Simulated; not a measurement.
Crystal: ZrBrN.

```
Zr Br N
1.0
     3.61974    0.00000    0.00000
     0.00000    4.11929    0.00000
     0.00000    0.00000    9.02239
Zr Br N
2 2 2
Direct
  0.50000 0.00000 0.90199
  0.00000 0.50000 0.09801
  0.50000 0.50000 0.32986
  0.00000 0.00000 0.67014
  0.50000 0.50000 0.96949
  0.00000 0.00000 0.03051
```

The cell is a database's computed one.

| Item | Value |
| --- | --- |
| Program | unnamed code |
| Task | relaxation of cell and atoms |
| Functional | RPBE |
| Potentials or basis | built-in PAW |
| Cutoff | 420 eV (not typed: the program's choice for these potentials) |
| k mesh | 5 × 5 × 3 |
| Occupations | fermi-dirac, width 0.05 eV |
| Spin | no spin polarisation |

At the start: volume 22.42 Å³/atom.

**Question.** Where does the relaxation end?

**Answer.** It ends after 15 steps and the volume is 26.47 Å³/atom (+18.0 %); space group Pmmn (No. 59, to 0.05 Å).

Step by step:
| step | energy change (eV) | largest force (eV/Å) | volume (Å³) |
| --- | --- | --- | --- |
| 1 | 0.0000 | 0.1527 | 134.53 |
| 2 | -0.0611 | 0.1541 | 146.18 |
| 3 | -0.0765 | 0.0755 | 147.16 |
| 4 | -0.0781 | 0.0445 | 148.32 |
| 5 | -0.0778 | 0.0133 | 149.12 |
| 6 | -0.0779 | 0.0040 | 148.98 |
| 7 | -0.1018 | 0.0084 | 148.98 |
| 8 | -0.1050 | 0.0270 | 152.51 |
| 9 | -0.1044 | 0.0253 | 155.04 |
| 10 | -0.1039 | 0.0054 | 155.65 |
| 11 | -0.1113 | 0.0065 | 155.65 |
| 12 | -0.1106 | 0.0133 | 157.75 |
| 13 | -0.1103 | 0.0015 | 158.27 |
| 14 | -0.1099 | 0.0043 | 158.80 |
| 15 | -0.1125 | 0.0049 | 158.80 |

Final structure:
```yaml
crystal:
  lattice:
    - [3.65384, 0.00000, 0.00000]
    - [0.00000, 4.16921, 0.00000]
    - [0.00000, 0.00000, 10.42431]
  atoms:
    - { symbol: Zr, position: [0.50000, 0.00000, 0.91547] }
    - { symbol: Zr, position: [0.00000, 0.50000, 0.08453] }
    - { symbol: Br, position: [0.50000, 0.50000, 0.28813] }
    - { symbol: Br, position: [0.00000, 0.00000, 0.71187] }
    - { symbol: N, position: [0.50000, 0.50000, 0.97332] }
    - { symbol: N, position: [0.00000, 0.00000, 0.02668] }
```

Caveat: the volume moved by over 15 %; the plane-wave basis is chosen anew once the cell has moved, so the energies of steps on either side of that aren't comparable; this functional lacks dispersion, which binds the layers, so the pressure and a relaxed spacing across them are unreliable, and here the layers came unbound; the PAW data sets come from PBE, with cores solved anew for the run's functional, which leaves a small shift of forces and pressure.

Cost: the RPBE cell relaxation behind this (6 atoms in its input) took 87 s of wall time on 2 threads of Arm Neoverse N1, with a peak memory of 0.45 GiB. The command was `dft run input.yaml --threads 2 --pin off --max-ram 5632MiB --backend cpu --events-out ev --progress --plain --runs-dir out`. The host was shared with other jobs. The program was a development build.
